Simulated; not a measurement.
Input and command of a calculation (plane waves; scalar-relativistic PAW potentials unless the input names others):

```yaml
crystal:
  lattice:
    - [4.0569373964, 0.0, 0.0]
    - [0.0, 4.0569373964, 0.0]
    - [0.0, 0.0, 4.0569373964]
  atoms:
    - { symbol: Zr, position: [0.0, 0.0, 0.0] }
    - { symbol: Al, position: [0.0, 0.5, 0.5] }
    - { symbol: Al, position: [0.5, 0.0, 0.5] }
    - { symbol: Al, position: [0.5, 0.5, 0.0] }
basis:
  ecutwfc: 420
kpoints:
  mp_grid: { grid: [10, 10, 10] }
hamiltonian:
  xc: pbesol
  hubbard: { sites: [{ species: Zr, l: d, u_eff: 40.0 }] }
scf:
  occupations: { method: gaussian, width: 0.1 }
  max_iter: 50
output:
  forces: true
  eigenvalues: true
  stress: true
```

```bash
dft run input.yaml --threads 1 --pin off --max-ram 1331MiB --backend cpu --events-out ev --progress --plain --runs-dir out
```

Abridged log:
```
Basis set: ecut = 420 eV, 1309 PW (Γ), exchange–correlation on 60×60×60 points (8 copies of the dense FFT grid, shifted against one another)
Bands: 15, of which v1, the nominal top of the filled ones, is band 11 counted from 1 (10 counted from 0)
Symmetry: 48 space group operations
k-points: 56 of 1000
SCF iter   1: F=—  HF=-5678.094838 eV  |F-HF|=—  |Δ(HF+E_count)|=         —  Δρ=7.51e-2  dr2=1.02e1  ethr=3.10e-3  ⟨swp⟩=8.6  Hψ=6130  notcnv=0
SCF iter   2: F=—  HF=-5679.148519 eV  |F-HF|=—  |Δ(HF+E_count)|=    1.05e0  Δρ=5.38e-2  dr2=5.21e0  ethr=3.10e-3  ⟨swp⟩=3.1  Hψ=2619  notcnv=0  defer=8
SCF iter   3: F=—  HF=-5678.497202 eV  |F-HF|=—  |Δ(HF+E_count)|=   6.51e-1  Δρ=1.05e-2  dr2=8.07e-2  ethr=3.10e-3  ⟨swp⟩=4.3  Hψ=2708  notcnv=0  defer=8
SCF iter   4: F=—  HF=-5678.531267 eV  |F-HF|=—  |Δ(HF+E_count)|=   3.41e-2  Δρ=3.18e-3  dr2=1.74e-2  ethr=3.84e-4  ⟨swp⟩=3.0  Hψ=2019  notcnv=0  defer=9
SCF iter   5: F=—  HF=-5678.529861 eV  |F-HF|=—  |Δ(HF+E_count)|=   1.41e-3  Δρ=5.13e-4  dr2=1.84e-4  ethr=8.26e-5  ⟨swp⟩=3.5  Hψ=1845  notcnv=0  defer=9
SCF iter   6: F=—  HF=-5678.529878 eV  |F-HF|=—  |Δ(HF+E_count)|=   1.78e-5  Δρ=1.52e-4  dr2=1.41e-5  ethr=8.76e-7  ⟨swp⟩=3.2  Hψ=1738  notcnv=0  defer=9
SCF iter   7: F=—  HF=-5678.529875 eV  |F-HF|=—  |Δ(HF+E_count)|=   3.09e-6  Δρ=4.32e-5  dr2=1.07e-6  ethr=6.72e-8  ⟨swp⟩=3.2  Hψ=1529  notcnv=0  defer=10
SCF iter   8: F=—  HF=-5678.529875 eV  |F-HF|=—  |Δ(HF+E_count)|=   1.85e-7  Δρ=1.02e-5  dr2=1.74e-7  ethr=4.76e-10  ⟨swp⟩=11.8  Hψ=7198  notcnv=0
SCF iter   9: F=-5678.529875 eV  HF=-5678.529875 eV  |F-HF|=1.21e-8  |Δ(HF+E_count)|=   5.15e-8  Δρ=3.34e-6  dr2=1.79e-8  ethr=4.76e-10  ⟨swp⟩=5.8  Hψ=3193  notcnv=0
SCF 1 converged in 9 iterations: F = -5678.529875 eV  dr2 = 1.79e-8
SCF converged after 9 iterations
Free energy (F): -5678.529875 eV
Harris-Foulkes:  -5678.529875 eV  (|F-HF|=1.21e-8)
Internal energy: -5678.520198 eV  (E = F + TS)
E sigma→0 (E₀):  -5678.525037 eV
Entropy (-TS):   -0.009677 eV (-2.419 meV/atom)
Fermi energy:    13.880561 eV
--- Forces (eV/Å), atoms counted from 1 ---
  atom   1  Zr     0.00000000     0.00000000     0.00000000
  atom   2  Al     0.00000000     0.00000000     0.00000000
  atom   3  Al     0.00000000     0.00000000     0.00000000
  atom   4  Al     0.00000000     0.00000000     0.00000000
--- Stress (GPa, compression-positive) ---
       72.911917       0.000000       0.000000
        0.000000      72.911917       0.000000
        0.000000       0.000000      72.911917
  P = ⅓ Tr σ = 72.9119 GPa (729.119 kbar)
Occupation matrices written to <dir>
```

Task: Find the fault.

Result: The fault is an enormous or negative U (hamiltonian.hubbard: not typed → {"sites": [{"species": "Zr", "l": "d", "u_eff": 40.0}]}, the first being the value of the sound run). Setting it back cures it. The run converged all the same, with an energy at zero smearing 6.4 eV/atom above the reference's (the Hamiltonian itself differs), pressure 72.91 GPa, largest force 0.000 eV/Å, no gap on the mesh, so convergence alone doesn't show that an input is right. A reference run from the same start on usual settings converged with pressure 1.17 GPa, largest force 0.000 eV/Å, no gap on the mesh.

Timing: of two timed runs behind this (inputs of 4 atoms), the shorter needed 12 s of wall time and the longer 18 s, on one thread (processor not recorded). Among them: PBEsol single point, 12 s. The program was a development build.
